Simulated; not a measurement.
# CdSnAs2 (I-42d): a series of runs

One crystal, CdSnAs2, is run at these levels: PBEsol, LDA; tasks: band structure.

Program: an electronic-structure code. These are calculated values, not measurements. Logs are shortened: lines on timing, memory, paths and dates and some standing lists are left out, and cuts for length are marked.

**Experimental background.**

From a printed reference work, data compilation, original work of 1975, for a bulk crystal of CdSnAs2: band gap 0.278 eV (direct) at 77 K; band gap 0.26 eV (direct) at 300 K.

How close the calculation comes is told below.

## (1) The structure

It takes space group I-42d (No. 122, tetragonal). Conventional cell: a = 6.146 Å, b = 6.146 Å, c = 12.042 Å, α = 90.00°, β = 90.00°, γ = 90.00°. Around Sn (site symmetry -4) lie 4 As at 2.63 Å. Cd (site symmetry -4) is surrounded by 4 As at 2.66 Å. As (site symmetry 2) is surrounded by 2 Sn at 2.63 Å and 2 Cd at 2.66 Å.

The cell is a database's computed one.

## (2) Band structure, PBEsol

The input, input.yaml:

```yaml
crystal:
  lattice:
    - [-3.0730450726, 3.0730450726, 6.021164528]
    - [3.0730450726, -3.0730450726, 6.021164528]
    - [3.0730450726, 3.0730450726, -6.021164528]
  atoms:
    - { symbol: Sn, position: [0.5, 0.5, 0.0] }
    - { symbol: Sn, position: [0.25, 0.75, 0.5] }
    - { symbol: Cd, position: [0.75, 0.25, 0.5] }
    - { symbol: Cd, position: [0.0, 0.0, 0.0] }
    - { symbol: As, position: [0.875, 0.37964141, 0.00464141] }
    - { symbol: As, position: [0.12964141, 0.125, 0.50464141] }
    - { symbol: As, position: [0.375, 0.87035859, 0.99535859] }
    - { symbol: As, position: [0.62035859, 0.625, 0.49535859] }
kpoints:
  mp_grid: { grid: [6, 6, 6] }
  band_path:
    path:
      - [0.0, 0.0, 0.0]
      - [0.0, 0.0, 0.5]
      - [-0.1302407462, 0.1302407462, 0.5]
      - [-0.3151203731, 0.3151203731, 0.3151203731]
      - [0.0, 0.0, 0.0]
      - [0.5, 0.5, -0.5]
      - [0.3151203731, 0.6848796269, -0.3151203731]
      - [0.0, 0.5, 0.0]
    npoints: 10
scf:
  occupations: { method: fermi_dirac, width: 0.05 }
hamiltonian:
  xc: pbesol
  pseudopotentials: { kind: all_electron, lapw: { basis_error: 0.002 } }
output:
  forces: true
  stress: true
  eigenvalues: true
```

Potentials or basis: all-electron LAPW, scalar-relativistic.

The run is started by

```bash
$ dft run input.yaml --threads 4 --pin off --max-ram 12288MiB --backend cpu --events-out ev --progress --plain --runs-dir out
```

Standard output:

```text
Warning: RAYON_NUM_THREADS=4 ignored (pool sized by the plan → 4); use --threads N
LAPW: plane waves up to 8.213 Å⁻¹, error target 2.0e-3 eV per atom; small_component_spin mean_spin; As in spheres of 1.271 Å, 23 of its electrons in bands, Dirac shells []; Cd in spheres of 1.360 Å, 20 of its electrons in bands, Dirac shells []; Sn in spheres of 1.356 Å, 22 of its electrons in bands, Dirac shells [] (how accurate: hamiltonian.pseudopotentials.lapw.basis_error, Limitations)
Engine: dft, aarch64-unknown-linux-gnu
Pseudopotentials: kind: all_electron
Pseudopotential: Sn, LAPW, valence charge 22, lapw/all_electron/scalar/gaussian/Sn, Koelling and Harmon's equation, gaussian nucleus
Pseudopotential: Cd, LAPW, valence charge 20, lapw/all_electron/scalar/gaussian/Cd, Koelling and Harmon's equation, gaussian nucleus
Pseudopotential: As, LAPW, valence charge 23, lapw/all_electron/scalar/gaussian/As, Koelling and Harmon's equation, gaussian nucleus
Functional definition: PBEsol
  exchange = pbesol_x
  correlation = pbesol_c
Crystal: 8 atoms, lattice volume = 227.446 Å³
Basis set: ecut = 257.0271805098638 eV, 2107 PW (Γ), FFT grids on a1+a3, a2+a3, a3, exchange–correlation at level 2
Bands: 106, of which v1, the nominal top of the filled ones, is band 88 counted from 1 (87 counted from 0)
Symmetry: 8 space group operations
Space group: I-42d (ITA 122), of the structure as read, at distance tolerance 6.1e-5 Å
k-points: 30 of 216 (time reversal used)
Non-local potential: Sn, projectors of the file, none
Non-local potential: Cd, projectors of the file, none
Non-local potential: As, projectors of the file, none
Initial density: superposition of atomic densities (chi_scale 0.1, normalization cell, long waves kept (reshape's long-wave potential 0.03 eV rms))
Initial wavefunctions: plane waves of lowest kinetic energy (no species holds an atomic orbital)
Functional: x = pbesol(κ = 0.804, μ = 0.12345679012345678), c = pbesol(β = 0.046)
iter 1 solved again at ethr=1.61e-3 eV; its pass at ethr=1.00e-1 eV (dr2=2.84e0 eV) is discarded
SCF iter   1: F=—  HF=-886285.220115 eV  |F-HF|=—  |Δ(HF+E_count)|=         —  Δρ=2.64e-2  dr2=2.85e0  ethr=1.61e-3  ⟨swp⟩=2.0  Hψ=20063  notcnv=0
preconditioner: auto → Resta (q_TF=auto, 2.614 Å⁻¹)  ε∞=3.0  [insulator: Δε(μ)=0.806 eV  Ē_g=14.828 eV  σ=0.050 eV  W_gap=0.57  n_scr=68 (ndim 8)  ℏωp=20.9 eV  f_vac=0.168  D(μ)=0.15/eV (n_scr^D=0)  ε∞_Penn≈3.0]
SCF iter   2: F=—  HF=-886284.305349 eV  |F-HF|=—  |Δ(HF+E_count)|=   9.15e-1  Δρ=1.24e-2  dr2=5.36e-1  ethr=1.61e-3  ⟨swp⟩=2.3  Hψ=9400  notcnv=0
SCF iter   3: F=—  HF=-886284.195278 eV  |F-HF|=—  |Δ(HF+E_count)|=   1.10e-1  Δρ=5.92e-3  dr2=1.30e-1  ethr=3.04e-4  ⟨swp⟩=2.0  Hψ=9371  notcnv=0
iter 4 solved again at ethr=5.93e-6 eV; its pass at ethr=7.39e-5 eV (dr2=1.04e-2 eV) is discarded
SCF iter   4: F=—  HF=-886284.164014 eV  |F-HF|=—  |Δ(HF+E_count)|=         —  Δρ=1.69e-3  dr2=1.04e-2  ethr=5.93e-6  ⟨swp⟩=2.0  Hψ=15834  notcnv=0
the basis was enlarged: its passes take 296.2 KiB over the memory plan, 4 of 4 planned eigensolver slots
SCF iter   5: F=—  HF=-886284.163509 eV  |F-HF|=—  |Δ(HF+E_count)|=   5.05e-4  Δρ=4.96e-4  dr2=9.83e-4  ethr=5.92e-6  ⟨swp⟩=2.0  Hψ=8842  notcnv=0
SCF iter   6: F=—  HF=-886284.163648 eV  |F-HF|=—  |Δ(HF+E_count)|=   1.38e-4  Δρ=2.32e-4  dr2=1.85e-4  ethr=5.58e-7  ⟨swp⟩=2.9  Hψ=8935  notcnv=0
SCF iter   7: F=—  HF=-886284.163856 eV  |F-HF|=—  |Δ(HF+E_count)|=   2.09e-4  Δρ=7.70e-5  dr2=2.04e-5  ethr=1.05e-7  ⟨swp⟩=3.0  Hψ=9225  notcnv=0
SCF iter   8: F=—  HF=-886284.163885 eV  |F-HF|=—  |Δ(HF+E_count)|=   2.88e-5  Δρ=2.01e-5  dr2=1.50e-6  ethr=1.16e-8  ⟨swp⟩=3.0  Hψ=9299  notcnv=0
SCF iter   9: F=—  HF=-886284.163884 eV  |F-HF|=—  |Δ(HF+E_count)|=   7.22e-7  Δρ=8.91e-6  dr2=2.63e-7  ethr=8.52e-10  ⟨swp⟩=3.0  Hψ=9288  notcnv=0
SCF iter  10: F=-886284.163885 eV  HF=-886284.163885 eV  |F-HF|=1.20e-8  |Δ(HF+E_count)|=   3.16e-7  Δρ=3.06e-6  dr2=2.60e-8  ethr=1.50e-10  ⟨swp⟩=3.0  Hψ=9316  notcnv=0
SCF 1 converged in 10 iterations: F = -886284.163885 eV  dr2 = 2.60e-8
NSCF: frozen V_eff on 71 k-points
SCF converged after 10 iterations
Free energy (F): -886284.163885 eV
Harris-Foulkes:  -886284.163885 eV  (|F-HF|=1.20e-8)
Internal energy: -886284.162519 eV  (E = F + TS)
E sigma→0 (E₀):  -886284.163202 eV
Entropy (-TS):   -0.001366 eV (-0.171 meV/atom)
Fermi energy:    9.182549 eV
--- Per-component energies (eV) ---
  E_band       = -7803.781172
  E_kinetic    = 923544.641037
  E_xc         = -26072.420384
  E_electrostatic = -1783756.383172  (all electrons and nuclei)
  E_smearing   = -0.001366  (= −TS)
  E_closure    = 0.000000  (closes the sum)
  E_atoms      = -886252.235452  (free atoms, spherical and without spin; not in F)
  Σ components = -886284.163885   (vs F -886284.163885, Δ=0.00e0)
  Basis errors (estimates in eV, not in F): energy 8.5e-4 per atom: plane waves 7.7e-4 (4.6e-4 summed), levels above the bands 8.1e-69, relativity 2.1e-8, radial functions 7.9e-5, core shells 9.0e-7; eigenvalues (radial functions only) 2.2e-6; not estimated: angular momenta, meshes, grids; target (lapw.basis_error) 2.0e-3; muffin-tin radii As 1.271 Å, Cd 1.360 Å, Sn 1.356 Å
--- Forces (eV/Å), atoms counted from 1 ---
  atom   1  Sn    -0.00000000     0.00000000     0.00000000
  atom   2  Sn    -0.00000000    -0.00000000     0.00000000
  atom   3  Cd    -0.00000000    -0.00000000     0.00000000
  atom   4  Cd    -0.00000000     0.00000000     0.00000000
  atom   5  As    -0.15132488     0.00000000    -0.00000000
  atom   6  As     0.00000000    -0.15132488     0.00000000
  atom   7  As     0.15132488    -0.00000000     0.00000000
  atom   8  As     0.00000000     0.15132488    -0.00000000
  max |Σ_I F_I| component: 2.52e-17 eV/Å
--- Stress (GPa, compression-positive) ---
       -0.841490       0.000000       0.000000
        0.000000      -0.841490      -0.000000
        0.000000      -0.000000      -0.803461
  P = ⅓ Tr σ = -0.8288 GPa (-8.288 kbar)
--- Band table (eV; the first three rows and the last of 30) ---
  k-point 0: bands = ["-175.2283", "-175.2283", "-175.2283", "-175.2283", "-120.1990", "-120.1990", "-118.8318", "-118.8318", "-118.8318", "-118.8318", "-118.7960", "-118.7960", "-118.7960", "-118.7960", "-118.7377", "-118.7377", "-118.7377", "-118.7377", "-92.9755", "-92.9755", "-76.0360", "-76.0360", "-76.0360", "-76.0360", "-76.0324", "-76.0323", "-54.0749", "-54.0748", "-54.0606", "-54.0606", "-54.0605", "-54.0605", "-26.0800", "-26.0799", "-26.0796", "-26.0796", "-26.0791", "-26.0789", "-26.0789", "-26.0789", "-26.0255", "-26.0253", "-26.0252", "-26.0252", "-26.0027", "-26.0024", "-26.0021", "-26.0021", "-25.9907", "-25.9905", "-25.9905", "-25.9905", "-12.4027", "-12.4015", "-12.4015", "-12.3895", "-12.3810", "-12.3810", "-12.3530", "-12.3486", "-12.3464", "-12.3416", "-2.9399", "-1.4039", "-1.4039", "-1.3891", "0.8273", "0.8387", "0.8570", "0.8570", "0.9784", "1.0188", "1.0317", "1.2878", "1.2934", "1.2934", "1.5250", "3.0500", "4.9456", "5.7302", "5.7302", "5.9995", "6.1937", "7.0450", "7.0450", "8.6309", "9.0656", "9.0656", "9.1811", "10.4589", "10.9099", "12.1690", "12.1690", "12.5111", "13.0802", "13.3140", "13.3873", "13.3873", "14.4890", "14.4890", "15.0172", "15.4465", "16.6477", "18.0583", "18.0583", "18.1206"]
  k-point 1: bands = ["-175.2283", "-175.2283", "-175.2283", "-175.2283", "-120.1990", "-120.1990", "-118.8318", "-118.8318", "-118.8318", "-118.8318", "-118.7960", "-118.7960", "-118.7960", "-118.7960", "-118.7377", "-118.7377", "-118.7377", "-118.7377", "-92.9755", "-92.9755", "-76.0360", "-76.0360", "-76.0360", "-76.0360", "-76.0324", "-76.0323", "-54.0749", "-54.0748", "-54.0605", "-54.0605", "-54.0605", "-54.0605", "-26.0799", "-26.0798", "-26.0796", "-26.0796", "-26.0791", "-26.0789", "-26.0789", "-26.0788", "-26.0254", "-26.0253", "-26.0252", "-26.0252", "-26.0026", "-26.0024", "-26.0022", "-26.0021", "-25.9907", "-25.9906", "-25.9905", "-25.9905", "-12.4030", "-12.4014", "-12.3997", "-12.3895", "-12.3823", "-12.3820", "-12.3524", "-12.3487", "-12.3460", "-12.3419", "-2.8169", "-1.5368", "-1.4635", "-1.3971", "0.8111", "0.8507", "0.8522", "0.8841", "0.9861", "1.0170", "1.0301", "1.1482", "1.2099", "1.3050", "1.7258", "3.1304", "4.8841", "5.7009", "5.7664", "6.2071", "6.3890", "7.0666", "7.1528", "7.4591", "8.6385", "8.9742", "10.1217", "10.7508", "11.7167", "11.9886", "12.0695", "12.7122", "13.0719", "13.1316", "13.2484", "13.7391", "14.4406", "14.7937", "16.0158", "16.2750", "16.6083", "16.6379", "16.8449", "17.1909"]
  k-point 2: bands = ["-175.2283", "-175.2283", "-175.2283", "-175.2283", "-120.1990", "-120.1990", "-118.8318", "-118.8318", "-118.8318", "-118.8318", "-118.7960", "-118.7960", "-118.7960", "-118.7960", "-118.7377", "-118.7377", "-118.7377", "-118.7377", "-92.9755", "-92.9755", "-76.0360", "-76.0360", "-76.0360", "-76.0360", "-76.0323", "-76.0323", "-54.0749", "-54.0748", "-54.0605", "-54.0605", "-54.0605", "-54.0605", "-26.0798", "-26.0798", "-26.0797", "-26.0797", "-26.0791", "-26.0790", "-26.0788", "-26.0788", "-26.0253", "-26.0252", "-26.0252", "-26.0252", "-26.0024", "-26.0023", "-26.0023", "-26.0022", "-25.9907", "-25.9906", "-25.9905", "-25.9905", "-12.4026", "-12.4014", "-12.3960", "-12.3894", "-12.3854", "-12.3842", "-12.3511", "-12.3491", "-12.3450", "-12.3426", "-2.5024", "-1.8246", "-1.5566", "-1.4474", "0.7867", "0.8526", "0.8594", "0.9635", "1.0022", "1.0095", "1.0231", "1.0733", "1.1296", "1.2211", "2.0379", "2.9706", "4.6000", "5.5170", "5.5978", "6.6455", "6.9156", "7.1146", "7.6309", "7.6918", "8.1267", "8.7260", "10.4925", "10.5854", "11.4421", "11.5729", "12.7614", "12.9219", "13.0459", "13.4271", "13.8603", "14.0622", "14.4699", "14.6273", "15.4950", "15.8423", "16.0674", "16.1112", "16.3194", "16.6662"]
  k-point 29: bands = ["-175.2283", "-175.2283", "-175.2283", "-175.2283", "-120.1990", "-120.1990", "-118.8318", "-118.8318", "-118.8318", "-118.8318", "-118.7960", "-118.7960", "-118.7960", "-118.7960", "-118.7377", "-118.7377", "-118.7377", "-118.7377", "-92.9755", "-92.9755", "-76.0360", "-76.0360", "-76.0360", "-76.0360", "-76.0323", "-76.0323", "-54.0748", "-54.0748", "-54.0606", "-54.0606", "-54.0605", "-54.0605", "-26.0800", "-26.0800", "-26.0796", "-26.0796", "-26.0790", "-26.0790", "-26.0789", "-26.0789", "-26.0254", "-26.0254", "-26.0252", "-26.0252", "-26.0025", "-26.0025", "-26.0021", "-26.0021", "-25.9906", "-25.9906", "-25.9905", "-25.9905", "-12.4042", "-12.4042", "-12.3961", "-12.3961", "-12.3782", "-12.3782", "-12.3524", "-12.3524", "-12.3425", "-12.3425", "-2.3045", "-2.3045", "-1.4090", "-1.4090", "0.7919", "0.7919", "0.8974", "0.8974", "0.9808", "0.9808", "1.0461", "1.0461", "1.1924", "1.1924", "2.6073", "2.6073", "5.7397", "5.7397", "6.2646", "6.2646", "6.8538", "6.8538", "7.5437", "7.5437", "8.0537", "8.0537", "10.5240", "10.5240", "10.5861", "10.5861", "11.4361", "11.4361", "12.0570", "12.0570", "14.8131", "14.8131", "15.1441", "15.1441", "15.7248", "15.7248", "17.6544", "17.6544", "17.9578", "17.9578"]
```

It took 3.4 min on 4 threads of Arm Neoverse V1, shared host; peak memory 1.5 GiB.

What came out:

- Free energy: -886284.1639 eV
- Pressure: -0.8 GPa
- Largest force: 0.151 eV/Å
- Band gap on the k mesh: 0.12 eV, direct
- Band gap along the path: 0.04 eV, indirect (least direct gap 0.12 eV)

Forces in eV/Å, atoms in the order of the input:
```
Sn   0.000  0.000  0.000
Sn   0.000  0.000  0.000
Cd   0.000  0.000  0.000
Cd   0.000  0.000  0.000
As  -0.151  0.000  0.000
As   0.000 -0.151  0.000
As   0.151  0.000  0.000
As   0.000  0.151  0.000
```

Levels at the corners of the path, in eV from the valence-band top:
```
point  band 85  band 86  band 87  band 88  band 89  band 90  band 91  band 92
    Γ    -2.10    -0.51    -0.08    -0.08     0.04     1.32     1.77     3.03
    X    -1.01    -1.01    -0.63    -0.63     0.57     0.57     2.35     2.35
    Y    -1.10    -1.10    -0.94    -0.94     0.94     0.94     2.87     2.87
    S    -1.94    -1.66    -0.98    -0.67     1.46     1.93     1.95     2.73
    Γ    -2.10    -0.51    -0.08    -0.08     0.04     1.32     1.77     3.03
    Z    -1.60    -1.60    -1.09    -1.09     1.38     1.38     1.45     1.45
   S1    -1.94    -1.66    -0.98    -0.67     1.46     1.93     1.95     2.73
    N    -2.04    -1.50    -1.28    -0.77     1.81     2.11     2.48     3.29
```

Caveat: spin-orbit coupling is left out, which moves the levels of the heavy elements.

## (3) Band structure, LDA

Changes to input.yaml since step 2:

```diff
@@ -30,3 +30,3 @@
 hamiltonian:
-  xc: pbesol
+  xc: lda
   pseudopotentials: { kind: all_electron, lapw: { basis_error: 0.002 } }
```

Potentials or basis: all-electron LAPW, scalar-relativistic.

The run is started by

```bash
$ dft run input.yaml --threads 4 --pin off --max-ram 12288MiB --backend cpu --events-out ev --progress --plain --runs-dir out
```

Wall time 3.5 min (4 threads of Arm Neoverse V1, shared host); peak memory 1.5 GiB.

Results (log left out):

- Free energy: -885854.7378 eV
- Pressure: -2.5 GPa
- Largest force: 0.186 eV/Å
- Band gap on the k mesh: 0.12 eV, direct
- Band gap along the path: 0.04 eV, indirect (least direct gap 0.12 eV)

Forces on the atoms (eV/Å):
```
Sn   0.000  0.000  0.000
Sn   0.000  0.000  0.000
Cd   0.000  0.000  0.000
Cd   0.000  0.000  0.000
As  -0.186  0.000  0.000
As   0.000 -0.186  0.000
As   0.186  0.000  0.000
As   0.000  0.186  0.000
```

Stress tensor (GPa, compression positive):
```
-2.51  0.00  0.00
 0.00 -2.51  0.00
 0.00  0.00 -2.39
```

Levels at the corners of the path, in eV from the valence-band top:
```tsv
point	band 84	band 85	band 86	band 87	band 88	band 89	band 90	band 91	band 92	band 93
Γ	-2.10	-2.10	-0.65	-0.08	-0.08	0.04	1.29	1.73	2.99	2.99
X	-1.55	-1.01	-1.01	-0.63	-0.63	0.49	0.49	2.28	2.28	3.86
Y	-1.86	-1.11	-1.11	-0.95	-0.95	0.87	0.87	2.80	2.80	3.28
S	-2.52	-1.94	-1.67	-0.99	-0.68	1.42	1.88	1.88	2.69	3.44
Γ	-2.10	-2.10	-0.65	-0.08	-0.08	0.04	1.29	1.73	2.99	2.99
Z	-2.30	-1.60	-1.60	-1.09	-1.09	1.36	1.36	1.41	1.41	2.25
S1	-2.52	-1.94	-1.67	-0.99	-0.68	1.42	1.88	1.88	2.69	3.44
N	-2.26	-2.05	-1.51	-1.29	-0.77	1.75	2.06	2.43	3.25	3.28
```

Caveat: spin-orbit coupling is left out, which moves the levels of the heavy elements.

## (4) How close it comes

Step 2. Against the measured direct gap of CdSnAs2, 0.278 eV (direct; 77 K; a printed reference work, data compilation, original work of 1975), the calculated 0.12 eV is off by -0.16 eV. 2 values of this kind are on record (0.26 to 0.278 eV); this one was drawn at random. Spin-orbit coupling on As, Cd, Sn is left out. The value is that of PBEsol, without temperature or zero-point motion. Semilocal functionals fall short of measured gaps as a rule. The cell is a database's relaxed one, not the measured one, which moves gaps too.

Step 3. Against the measured direct gap of CdSnAs2, 0.26 eV (direct; 300 K; a printed reference work, data compilation, original work of 1975), the calculated 0.12 eV is off by -0.14 eV. 2 values of this kind are on record (0.26 to 0.278 eV); this one was drawn at random. Spin-orbit coupling on As, Cd, Sn is left out. The value is that of LDA, without temperature or zero-point motion. Semilocal functionals fall short of measured gaps as a rule. The cell is a database's relaxed one, not the measured one, which moves gaps too.
